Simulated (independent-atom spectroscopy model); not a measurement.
# Simulated characterisation of SrH₄N₂

Density 2.452 g/cm³ (from a cell in the Crystallography Open Database); formula mass 120 g/mol; mass fractions Sr 73.2 %, H 3.4 %, N 23.4 %.

**Core-loss edges.** Calculated core-loss signals from Born partial cross sections, each subshell integrated from its own tabulated edge; fine structure, white lines and giant resonances are missing. Listed are K, p, d and f edges from 35 to 3200 eV; where a pair is split by more than 0.35 of the window only the lower edge is given, and overlap of windows is ignored.

Conditions: 300 keV beam, collection semi-angle 10 mrad, window 50 eV.

| edge (eV) | assignment | relative intensity | cross section (b) |
| --- | --- | --- | --- |
| 134 | Sr M4,5 | 100.0 | 19600 |
| 270 | Sr M2,3 | 12.7 | 2490 |
| 402 | N K | 14.1 | 1380 |
| 1940 | Sr L3 | 0.33 | 64.0 |

**Photoelectron survey.** Simulated survey. Each area is atoms × Dirac-Hartree-Slater cross section × dipole angular factor (unpolarised light) × TPP-2M mean free path, with flat transmission and tabulated elemental binding energies, so there are no chemical shifts. The TPP-2M gap parameter is set to 0, which shortens the paths if the solid is an insulator. Listed are full shells bound by more than 14 eV, with kinetic energy above 150 eV and area above 1 % of the strongest (a doublet is listed only if both partners pass the cuts on binding and kinetic energy, and then whole if its stronger partner passes 1 %); Auger lines and the 2s levels of N, O and F are left out, and shallow levels are bands in real solids.

Conditions: photon energy 1253.6 eV, 54.7° between source and analyser.

| binding energy (eV) | assignment | relative intensity |
| --- | --- | --- |
| 20.1 | Sr 4p3/2 | 13.9 |
| 21.6 | Sr 4p1/2 | 7.2 |
| 38.9 | Sr 4s | 7.5 |
| 134.2 | Sr 3d5/2 | 90.2 |
| 136.0 | Sr 3d3/2 | 61.8 |
| 270.0 | Sr 3p3/2 | 100.0 |
| 280.3 | Sr 3p1/2 | 50.6 |
| 358.7 | Sr 3s | 38.0 |
| 401.6 | N 1s | 83.4 |

**Electron-excited X-ray lines.** Calculated thin-foil intensities (RBEB ionisation, xraylib yields and rates) for an ideal detector. Only a fixed set of main lines is modelled (Kα, Kβ; from Sc Lℓ, Lη, Lα, Lβ1-4,6,15, Lγ1-3; from Gd Mα and Mβ, which are rough), and Siegbahn partners within 80 eV are merged at their weighted mean. Lines under 0.5 % are left out.

Conditions: 100 keV beam, spectrum up to 10 keV.

```
energy (keV)  assignment  relative intensity
       0.392     N Kα1,2                88.9
       1.582       Sr Lℓ                 4.0
       1.649       Sr Lη                 1.5
       1.806    Sr Lα1,2               100.0
       1.872      Sr Lβ1                42.9
       1.902      Sr Lβ6                0.59
       1.943    Sr Lβ3,4                 5.9
       2.196    Sr Lγ2,3                0.75
```

**Photon attenuation.** Computed as the mass-weighted sum of elemental attenuation coefficients from the Elam tables.

| hν (keV) | μ/ρ (cm²/g) | half-value layer (mm) | photo (%) | coherent (%) | incoherent (%) |
| --- | --- | --- | --- | --- | --- |
| 1.91 | 675.7 | 0.00418 | 99.4 | 0.6 | 0.0 |
| 8.048 | 84.58 | 0.0334 | 97.7 | 2.2 | 0.1 |
| 20 | 46.91 | 0.0603 | 98.4 | 1.4 | 0.3 |
| 30 | 15.87 | 0.178 | 96.9 | 2.3 | 0.8 |
| 100 | 0.6582 | 4.30 | 72.8 | 7.4 | 19.8 |
| 200 | 0.1866 | 15.1 | 32.8 | 7.4 | 59.9 |
| 235 | 0.1547 | 18.3 | 24.6 | 6.5 | 68.8 |
| 300 | 0.1234 | 22.9 | 15.3 | 5.1 | 79.6 |
| 356 | 0.1086 | 26.0 | 10.8 | 4.2 | 85.1 |
